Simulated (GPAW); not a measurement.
# TiFe (Pm-3m) in GPAW: convergence with convergence criteria

Aim: find how far convergence criteria must go before the results for TiFe settle, at LDA. This setting moves, with any that are tied to it; all else stays.

Program: GPAW 26.7.0. These are calculated values, not measurements. Logs are shortened: lines on timing, memory, paths and dates and some standing lists are left out, and cuts for length are marked. The log counts tension as positive stress, the text compression.

## 1. The structure

It takes space group Pm-3m (No. 221, cubic). The conventional cell has a = 2.976 Å, b = 2.976 Å, c = 2.976 Å, α = 90.00°, β = 90.00°, γ = 90.00°. Fe (site symmetry m-3m) is surrounded by 8 Ti at 2.58 Å. Ti (site symmetry m-3m) is surrounded by 8 Fe at 2.58 Å.

## 2. With convergence criteria density=0.001 energy=0.01 eigenstates=0.0001

run.py

```python
from ase.dft.bandgap import bandgap
from ase.io import read, write
from ase.units import GPa
from gpaw import GPAW, PW

atoms = read('POSCAR')
atoms.set_initial_magnetic_moments([3.0, 1.0])

calc = GPAW(mode=PW(600),
            xc='LDA',
            kpts={'size': (7, 7, 7), 'gamma': True},
            occupations={'name': 'fermi-dirac', 'width': 0.05},
            nbands=22,
            convergence={'density': 0.001, 'energy': 0.01, 'eigenstates': 0.0001},
            maxiter=100,
            txt='gpaw.txt')
atoms.calc = calc
energy = atoms.get_potential_energy()
forces = atoms.get_forces()
stress = atoms.get_stress()
calc.write('gs.gpw')
write('result.traj', atoms)
print(f'Energy: {energy:.6f} eV')
print('Forces (eV/A):')
print(forces.round(4))
print('Stress (GPa):', (stress / GPa).round(3))
print('Moments:', calc.get_magnetic_moments().round(3))
print('Fermi level:', round(calc.get_fermi_level(), 4), 'eV')
print(f'Gap: {bandgap(calc)[0]:.4f} eV, direct: {bandgap(calc, direct=True)[0]:.4f} eV')
```

POSCAR

```
TiFe
1.0
    2.9760000000      0.0000000000      0.0000000000
    0.0000000000      2.9760000000      0.0000000000
    0.0000000000      0.0000000000      2.9760000000
Fe Ti
1 1
Direct
    0.0000000000      0.0000000000      0.0000000000
    0.5000000000      0.5000000000      0.5000000000
```

Potentials or basis: the program's PAW data sets (release 1.2.1) made for this functional, pw.

Started as:

```
$ OMP_NUM_THREADS=1 python run.py
```

gpaw.txt:

```text
__  _  _
 | _ |_)|_||  |
 |__||  | ||/\| - 26.7.0

Input parameters:
  mode=PW(ecut=600.0),
  convergence={'density': 0.001, 'energy': 0.01, 'eigenstates': 0.0001},
  kpts=MonkhorstPack(size=(7, 7, 7), gamma=True),
  maxiter=100,
  nbands=22,
  occupations=Occupations(name='fermi-dirac', width=0.05),
  xc=XC(name='LDA')

Diagonalizing LCAO Hamiltonian
Converting LCAO to pw mode
   .------.
  /|      |
 * |      |
 | | Ti   |
 | .------.
 |/      /
 Fe-----*

Atoms  # Å, Bohr magnetons
|   | symbol |        x |        y |        z |    initial magnetic moments |
|---|--------|----------|----------|----------|-----------------------------|
| 0 |     Fe | 0.000000 | 0.000000 | 0.000000 | ( 0.0000,  0.0000,  3.0000) |
| 1 |     Ti | 1.488000 | 1.488000 | 1.488000 | ( 0.0000,  0.0000,  1.0000) |

Unit cell  # Å
| periodic |        x |        y |        z |  lengths |    angles |
|----------|----------|----------|----------|----------|-----------|
|      yes | 2.976000 | 0.000000 | 0.000000 | 2.976000 | 90.000000 |
|      yes | 0.000000 | 2.976000 | 0.000000 | 2.976000 | 90.000000 |
|      yes | 0.000000 | 0.000000 | 2.976000 | 2.976000 | 90.000000 |

Number of symmetries: 48
Symmetry operations  # r_c * U_cc + t_c -> r_c
|    | kind |            matrix            |
|----|------|------------------------------|
|  0 |  E   |  1, 0, 0,  0, 1, 0,  0, 0, 1 |
|  1 |  σ   |  1, 0, 0,  0, 1, 0,  0, 0,-1 |
|  2 |  σ   |  1, 0, 0,  0, 0, 1,  0, 1, 0 |
|  3 |  C4  |  1, 0, 0,  0, 0, 1,  0,-1, 0 |
|  4 |  C4  |  1, 0, 0,  0, 0,-1,  0, 1, 0 |
|  5 |  σ   |  1, 0, 0,  0, 0,-1,  0,-1, 0 |
|  6 |  σ   |  1, 0, 0,  0,-1, 0,  0, 0, 1 |
|  7 |  C2  |  1, 0, 0,  0,-1, 0,  0, 0,-1 |
|  8 |  σ   |  0, 1, 0,  1, 0, 0,  0, 0, 1 |
|  9 |  C2  |  0, 1, 0,  1, 0, 0,  0, 0,-1 |
| 10 |  C3  |  0, 1, 0,  0, 0, 1,  1, 0, 0 |
| 11 |  S6  |  0, 1, 0,  0, 0, 1, -1, 0, 0 |
| 12 |  S6  |  0, 1, 0,  0, 0,-1,  1, 0, 0 |
| 13 |  C3  |  0, 1, 0,  0, 0,-1, -1, 0, 0 |
| 14 |  C4  |  0, 1, 0, -1, 0, 0,  0, 0, 1 |
| 15 |  S4  |  0, 1, 0, -1, 0, 0,  0, 0,-1 |
| 16 |  C3  |  0, 0, 1,  1, 0, 0,  0, 1, 0 |
| 17 |  S6  |  0, 0, 1,  1, 0, 0,  0,-1, 0 |
| 18 |  σ   |  0, 0, 1,  0, 1, 0,  1, 0, 0 |
| 19 |  C4  |  0, 0, 1,  0, 1, 0, -1, 0, 0 |
| 20 |  C2  |  0, 0, 1,  0,-1, 0,  1, 0, 0 |
| 21 |  S4  |  0, 0, 1,  0,-1, 0, -1, 0, 0 |
| 22 |  S6  |  0, 0, 1, -1, 0, 0,  0, 1, 0 |
| 23 |  C3  |  0, 0, 1, -1, 0, 0,  0,-1, 0 |
| 24 |  S6  |  0, 0,-1,  1, 0, 0,  0, 1, 0 |
| 25 |  C3  |  0, 0,-1,  1, 0, 0,  0,-1, 0 |
| 26 |  C4  |  0, 0,-1,  0, 1, 0,  1, 0, 0 |
| 27 |  σ   |  0, 0,-1,  0, 1, 0, -1, 0, 0 |
| 28 |  S4  |  0, 0,-1,  0,-1, 0,  1, 0, 0 |
| 29 |  C2  |  0, 0,-1,  0,-1, 0, -1, 0, 0 |
| 30 |  C3  |  0, 0,-1, -1, 0, 0,  0, 1, 0 |
| 31 |  S6  |  0, 0,-1, -1, 0, 0,  0,-1, 0 |
| 32 |  C4  |  0,-1, 0,  1, 0, 0,  0, 0, 1 |
| 33 |  S4  |  0,-1, 0,  1, 0, 0,  0, 0,-1 |
| 34 |  S6  |  0,-1, 0,  0, 0, 1,  1, 0, 0 |
| 35 |  C3  |  0,-1, 0,  0, 0, 1, -1, 0, 0 |
| 36 |  C3  |  0,-1, 0,  0, 0,-1,  1, 0, 0 |
| 37 |  S6  |  0,-1, 0,  0, 0,-1, -1, 0, 0 |
| 38 |  σ   |  0,-1, 0, -1, 0, 0,  0, 0, 1 |
| 39 |  C2  |  0,-1, 0, -1, 0, 0,  0, 0,-1 |
| 40 |  σ   | -1, 0, 0,  0, 1, 0,  0, 0, 1 |
| 41 |  C2  | -1, 0, 0,  0, 1, 0,  0, 0,-1 |
[... 81 lines left out ...]
    Z:       22.0
    valence: 12
    core:    10
    charge:  0.0  # [|e|]
    compensation charges:
      type: gauss
      rc: 0.38  # [Å]
      lmax: 2
    cutoffs:
      filter: 2.23  # [Å]
      core: 1.02  # [Å]
    projectors
    | kind |    occ | energy [eV] | rcut [Å] |
    |------|--------|-------------|----------|
    |   3s |  2.000 |     -62.257 |    1.270 |
    |   4s |  2.000 |      -4.593 |    1.270 |
    |   3p |  6.000 |     -38.791 |    1.058 |
    |   4p |  0.000 |      -1.536 |    1.058 |
    |   3d |  2.000 |      -4.463 |    1.058 |
    |    d |        |      22.748 |    1.058 |

    Using partial waves for Ti as LCAO basis

Reference energy: -57731.888430  # eV

eigensolver:
  PPCG
  Converge bands: occupied
  niter=2

density mixing:
  MSR1-Mixer
  Pratt-step length: 0.05
  Maximum mixing coefficient: 0.75
  Old densities: 10
  SVD Regularization: 0.005
  Good broyden scale: 1.0
  Trust region scale: 1.0
  Backstep threshold: 4.0
  History deletion threshold: 6.0
  Fourier metric: weight=20.0, sigma=0.015

occupation numbers:
  Fermi-Dirac:
    width: 0.0500  # eV

poisson solver:
  ecut: 4800.0  # eV

xc functional:
  name: None

convergence criteria:
- Maximum integral of absolute [dens]ity change: 0.001 electrons / valence electron
- Maximum [total energy] change in last 3 cyles: 0.01 eV / valence electron
- Maximum integral of absolute [eigenst]ate change: 0.0001 eV^2 / valence electron
maximum number of iterations: 100

SCF iterations
|iter     | |      energy | eigst |  dens |  magmom |
|---------|-|-------------|-------|-------|---------|
|iter:   1| |  -18.216457 | +0.31 |       |  +4.0098|
|iter:   2| |  -17.917343 | -1.66 | -0.65 |  +3.8718|
|iter:   3| |  -17.868073 | -1.53 | -0.74 |  +3.2335|
|iter:   4| |  -18.163865 | -1.89 | -0.84 |  +2.0918|
|iter:   5| |  -18.547605 | -2.00 | -1.07 |  -0.0005|
|iter:   6| |  -18.493555 | -2.37 | -1.18 |  -0.0908|
|iter:   7| |  -18.511424c| -3.25 | -1.48 |  -0.1084|
|iter:   8| |  -18.541988c| -2.95 | -1.63 |  -0.1704|
|iter:   9| |  -18.563335c| -2.86 | -1.75 |  -0.0030|
|iter:  10| |  -18.565088c| -3.52 | -2.26 |  -0.0280|
|iter:  11| |  -18.565167c| -4.55c| -2.73 |  +0.0113|
|iter:  12| |  -18.565151c| -4.69c| -2.97 |  -0.0028|
|iter:  13| |  -18.565155c| -5.40c| -3.71c|  +0.0006|

Converged in 13 steps
Energy contributions relative to reference atoms: (reference = -57731.888430)

Energy contributions:
  Kinetic:           6.040870
  Coulomb:          -6.399724
  Zero:              0.079540
  External:          0.000000
  Xc:              -18.283908
  Entropy:          -0.003865
  Spinorbit:         0.000000
  ----------------------------
  Free energy:     -18.567087
  Extrapolated:    -18.565155

dipole moment: (-7.350988, -7.350988, -7.350988)  # |e|*Ang

Total magnetic moment: (0.000000, 0.000000, 0.000621)

Local magnetic moments
|        x |        y |         z |
|----------|----------|-----------|
| 0.000000 | 0.000000 |  0.000240 |  # Fe   0
| 0.000000 | 0.000000 | -0.000009 |  # Ti   1

Fermi level: 9.815
Eigenvalues  # (at kpt = [0.000, 0.000, 0.000])
| band index |      eig [eV] | occ [0-1] |      eig [eV] | occ [0-1] |
|------------|---------------|-----------|---------------|-----------|
|          0 |       -46.483 |     1.000 |       -46.483 |     1.000 |
|        ... |               |           |               |           |
|          2 |       -22.907 |     1.000 |       -22.907 |     1.000 |
|          3 |       -22.907 |     1.000 |       -22.907 |     1.000 |
|          4 |         2.497 |     1.000 |         2.497 |     1.000 |
|          5 |         6.197 |     1.000 |         6.197 |     1.000 |
|          6 |         6.197 |     1.000 |         6.197 |     1.000 |
|          7 |         8.904 |     1.000 |         8.904 |     1.000 |
[... 8 lines left out ...]
|         16 |        18.964 |     0.000 |        18.964 |     0.000 |
|         17 |        18.964 |     0.000 |        18.964 |     0.000 |
|        ... |               |           |               |           |
|         21 |        25.942 |     0.000 |        25.942 |     0.000 |

No gap
No difference between direct/indirect transitions

Forces  # eV/Ang
|       x |       y |       z |
|---------|---------|---------|
| 0.00000 | 0.00000 | 0.00000 |  # Fe   0
| 0.00000 | 0.00000 | 0.00000 |  # Ti   1

Stress tensor  # eV/Ang^3
|        x |        y |        z |
|----------|----------|----------|
| 0.107118 | 0.000000 | 0.000000 |
| 0.000000 | 0.107118 | 0.000000 |
| 0.000000 | 0.000000 | 0.107118 |

# Writing to gs.gpw (mode='')
```

It took 18 s on 1 thread of Arm Neoverse V2, shared host; peak memory 0.17 GiB.

What came out:

| Quantity | Value |
| --- | --- |
| Free energy | -18.5671 eV |
| Pressure | -17.2 GPa |
| Band gap on the k mesh | none (metal or under the smearing width) |
| Net moment | 0.00 μB per cell |

## 3. With convergence criteria default

Edit run.py of step 2 so:

```diff
@@ -13,3 +13,2 @@
             nbands=22,
-            convergence={'density': 0.001, 'energy': 0.01, 'eigenstates': 0.0001},
             maxiter=100,
```

POSCAR is that of step 2.

Potentials or basis: the program's PAW data sets (release 1.2.1) made for this functional, pw.

Started as:

```
$ OMP_NUM_THREADS=1 python run.py
```

It took 22 s on 1 thread of Arm Neoverse V2, shared host; peak memory 0.17 GiB.

It converged, with:

- Free energy: -18.5671 eV
- Pressure: -17.1 GPa
- Band gap on the k mesh: none (metal or under the smearing width)
- Net moment: 0.00 μB per cell

## 4. With convergence criteria density=1e-05 energy=1e-05

Edit run.py of step 3 so:

```diff
@@ -13,2 +13,3 @@
             nbands=22,
+            convergence={'density': 1e-05, 'energy': 1e-05},
             maxiter=100,
```

POSCAR is that of step 3.

Started as:

```
$ OMP_NUM_THREADS=1 python run.py
```

Wall time 23 s (1 thread of Arm Neoverse V2, shared host); peak memory 0.17 GiB.

It converged, with:

```yaml
Free_energy: -18.5671 eV
Pressure: -17.1 GPa
Band_gap_on_the_k_mesh: none (metal or under the smearing width)
Net_moment: 0.00 μB per cell
```

## 5. With convergence criteria density=1e-05 forces=0.0001

Edit run.py of step 4 so:

```diff
@@ -13,3 +13,3 @@
             nbands=22,
-            convergence={'density': 1e-05, 'energy': 1e-05},
+            convergence={'density': 1e-05, 'forces': 0.0001},
             maxiter=100,
```

POSCAR is that of step 4.

Started as:

```
$ OMP_NUM_THREADS=1 python run.py
```

It took 23 s on 1 thread of Arm Neoverse V2, shared host; peak memory 0.17 GiB.

Results (log left out):

```yaml
Free_energy: -18.5671 eV
Pressure: -17.1 GPa
Band_gap_on_the_k_mesh: none (metal or under the smearing width)
Net_moment: 0.00 μB per cell
```

## 6. With convergence criteria density=1e-06 energy=1e-06 eigenstates=1e-10

Edit run.py of step 5 so:

```diff
@@ -13,3 +13,3 @@
             nbands=22,
-            convergence={'density': 1e-05, 'forces': 0.0001},
+            convergence={'density': 1e-06, 'energy': 1e-06, 'eigenstates': 1e-10},
             maxiter=100,
```

POSCAR is that of step 5.

Potentials or basis: the program's PAW data sets (release 1.2.1) made for this functional, pw.

Started as:

```
$ OMP_NUM_THREADS=1 python run.py
```

Run time: 25 s. Hardware: 1 thread of Arm Neoverse V2, shared host; peak memory 0.17 GiB.

It converged, with:

```yaml
Free_energy: -18.5671 eV
Pressure: -17.1 GPa
Band_gap_on_the_k_mesh: none (metal or under the smearing width)
Net_moment: 0.00 μB per cell
```

## 7. The series at a glance

```csv
convergence criteria,"energy less the tightest run, at zero smearing (meV/atom)",SCF cycles,CPU time (s),peak memory (GiB)
density=0.001 energy=0.01 eigenstates=0.0001,0.00,13,18,0.17
default,0.00,14,22,0.17
density=1e-05 energy=1e-05,0.00,16,23,0.17
density=1e-05 forces=0.0001,0.00,17,23,0.17
density=1e-06 energy=1e-06 eigenstates=1e-10,0.00,17,25,0.17
```

Against the tightest run, the energy stays within 1 meV/atom from density=0.001 energy=0.01 eigenstates=0.0001 on. The tightest run that finished is the yardstick and may itself not be fully converged.

Caveats: the starting moments collapsed, and a magnetic state may lie lower; so large a pressure means that the cell lies far from this level's equilibrium, or that cutoff or potentials fall short.
